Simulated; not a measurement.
Level of theory: DFT PBE, scalar-relativistic, plane waves, PAW. Settings: cutoff 420 eV, Γ-centred meshes spaced at most about 0.3 Å⁻¹, and about 0.25 Å⁻¹ or finer for metals (2π included), Gaussian smearing. No spin polarisation in the final relaxations.

Temperature and zero-point effects are left out.

Two forms of GaPt3 were relaxed alike.

A.

```yaml
crystal:
  lattice:
    - [-2.61679, 2.61679, 2.61679]
    - [2.61679, -2.61679, 2.61679]
    - [2.61679, 2.61679, -2.61679]
  atoms:
    - { symbol: Ga, position: [0.00000, 0.00000, 0.00000] }
    - { symbol: Pt, position: [0.00000, 0.50000, 0.50000] }
    - { symbol: Pt, position: [0.50000, 0.00000, 0.50000] }
    - { symbol: Pt, position: [0.50000, 0.50000, 0.00000] }
```

B.

```yaml
crystal:
  lattice:
    - [4.60589, 0.00000, 0.00000]
    - [-2.30294, 3.98881, 0.00000]
    - [0.00000, 0.00000, 4.82065]
  atoms:
    - { symbol: Ga, position: [0.00000, 0.00000, 0.00000] }
    - { symbol: Pt, position: [0.00000, 0.00000, 0.50000] }
    - { symbol: Pt, position: [0.33333, 0.66667, 0.50000] }
    - { symbol: Pt, position: [0.66667, 0.33333, 0.50000] }
```

Question: Which is lower in energy, and by how much?

Answer: They are level within the accuracy (4 meV/atom apart, with B the lower in these runs). A has space group Im-3m (No. 229), 17.9 Å³/atom and no gap on its mesh; B has space group P6/mmm (No. 191), 22.1 Å³/atom and no gap. Counting all near atoms (those within 1.25 times the shortest distance at each site; a plus sign parts nearer from farther groups; a slash parts the counts of unlike sites), A has Ga 6, Pt 6 and B has Ga 2, Pt 6/2+6. Even the lower one lies +0.08 eV/atom against the reference forms of the elements (uncorrected), so neither is stable at this level. Both come from invented guesses. A third cell relaxed alike, in Pm-3m (a Materials Project cell), lies 0.51 eV/atom below the lower of the two. The part of the Crystallography Open Database at hand lists GaPt3 in space group No. 127, which no cell shown has.

The k mesh leaves some 4 meV/atom of noise in the energy of each metallic cell. These runs have no spin–orbit coupling, which can matter for Pt. Cells relaxed within their symmetry can be saddle points.

Run times: 3 of the runs behind this (PBE cell relaxation; inputs of 4 atoms) took 91 s to 2.7 min of wall time each, on one thread of Intel Xeon at 2.5 GHz (Skylake/Cascade Lake). Launch command: `dft run input.yaml --threads 1 --pin off --max-ram 2560MiB --backend cpu --events-out ev --progress --plain --runs-dir out`. The hosts were shared, and the program was a development build.
